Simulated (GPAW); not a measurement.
The system is SbAs.

```
As Sb
1.0
     2.03271    1.17359    3.71659
    -2.03271    1.17359    3.71659
     0.00000   -2.34718    3.71659
As Sb
1 1
Direct
  0.77090 0.77090 0.77090
  0.22910 0.22910 0.22910
```

The cell is a database's computed one.

```yaml
Program: GPAW 26.7.0
Task: relaxation of cell and atoms
Functional: r2SCAN
Dispersion: D4
Potentials_or_basis: GPAW PAW data sets (gpaw-data 1.2.1)
Cutoff: 600 eV
Basis: pw
k_mesh: 6 × 6 × 6
Occupations: fermi-dirac, width 0.05 eV
Spin: no spin polarisation
```

At the start: pressure -1.3 GPa; volume 26.60 Å³/atom.

Question: Where does the relaxation end?

Answer: Over 7 steps the energy falls by 2.9 meV/atom and the volume is 25.89 Å³/atom (-2.7 %); space group R3m (No. 160, to 0.05 Å).

The path:
| step | energy change (eV) | largest force (eV/Å) | pressure (GPa) | volume (Å³) |
| --- | --- | --- | --- | --- |
| 1 | 0.0000 | 0.1185 | -1.34 | 53.20 |
| 2 | -0.0022 | 0.0667 | -0.99 | 52.94 |
| 3 | -0.0044 | 0.0587 | -0.08 | 52.29 |
| 4 | -0.0046 | 0.0544 | -0.07 | 52.25 |
| 5 | -0.0055 | 0.0171 | 0.08 | 51.76 |
| 6 | -0.0055 | 0.0181 | 0.05 | 51.77 |
| 7 | -0.0058 | 0.0097 | -0.03 | 51.78 |

Final structure:
```
As Sb
1.0
     2.02505    1.16916    3.64478
    -2.02505    1.16916    3.64478
     0.00000   -2.33832    3.64478
As Sb
1 1
Cartesian
  0.0000 0.0000 8.4226
  0.0000 0.0000 2.5116
```

Caveat: the real-space grid changes only in steps as the cell moves; the PAW data sets were made with another functional, which shifts forces and pressure a little; pairwise dispersion overbinds metals, which lowers pressure and volume.

A run of the r2SCAN+D4 cell relaxation behind this (2 atoms in its input) needed 5.2 min on one thread of Intel Xeon 6975P-C (Granite Rapids). The host was shared with other jobs, which can slow a run.
